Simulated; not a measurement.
**How far is PAW off for Ca3BiN?**

```
Ca Bi N
1.0
     4.88840    0.00000    0.00000
     0.00000    4.88840    0.00000
     0.00000    0.00000    4.88840
Ca Bi N
3 1 1
Direct
  0.00000 0.50000 0.50000
  0.50000 0.00000 0.50000
  0.50000 0.50000 0.00000
  0.00000 0.00000 0.00000
  0.50000 0.50000 0.50000
```

Atoms are numbered in the order listed.

The cell is COD entry 1527230, as deposited and not checked against the literature; nothing was relaxed.

No spin–orbit coupling, which matters for the heavy atoms here.

Levels of theory: DFT, PBE, PAW with the program's default frozen-core files, scalar-relativistic; DFT, PBE, all-electron PAW with datasets made for the crystal, scalar-relativistic; DFT, PBE, all-electron LAPW, scalar-relativistic.

For PAW: a Γ-centred 5×5×5 k mesh, Fermi–Dirac smearing of 0.01 eV, cutoff 420 eV, no spin polarisation. The crystal-made all-electron datasets (AE datasets) take a cutoff of 260 eV at this cell. LAPW targets a basis error of 1 meV/atom. The runs share mesh, smearing and spin set-up. Plane-wave (PAW) pressures include the program's estimate of the Pulay term.

Stress and pressure are positive in compression.

No spin–orbit coupling: at heavy atoms the gradients can be off by tens of per cent for that reason.

Levels count from the top of the valence band.

```json
{"quantity": "pressure (GPa)", "PAW": "0.80", "AE datasets": "0.80", "LAPW": "0.80"}
{"quantity": "band gap (eV)", "PAW": "0.374", "AE datasets": "0.376", "LAPW": "0.376"}
{"quantity": "highest filled level at Γ (eV)", "PAW": "0.000", "AE datasets": "0.000", "LAPW": "0.000"}
{"quantity": "lowest empty level at Γ (eV)", "PAW": "0.374", "AE datasets": "0.376", "LAPW": "0.376"}
{"quantity": "highest filled level at X (eV)", "PAW": "-1.226", "AE datasets": "-1.227", "LAPW": "-1.227"}
{"quantity": "lowest empty level at X (eV)", "PAW": "1.409", "AE datasets": "1.412", "LAPW": "1.412"}
{"quantity": "field gradient Vzz at Ca1 (10²¹ V/m²)", "PAW": "-8.83", "AE datasets": "-8.80", "LAPW": "–"}
```

PAW's pressure differs from the LAPW value by about 0.01 GPa or less.

Time and hardware: 3 timed runs behind this (inputs of 5 atoms) took 24 to 31 s of wall time each, on 2 threads (processor not recorded). The program was a development build.
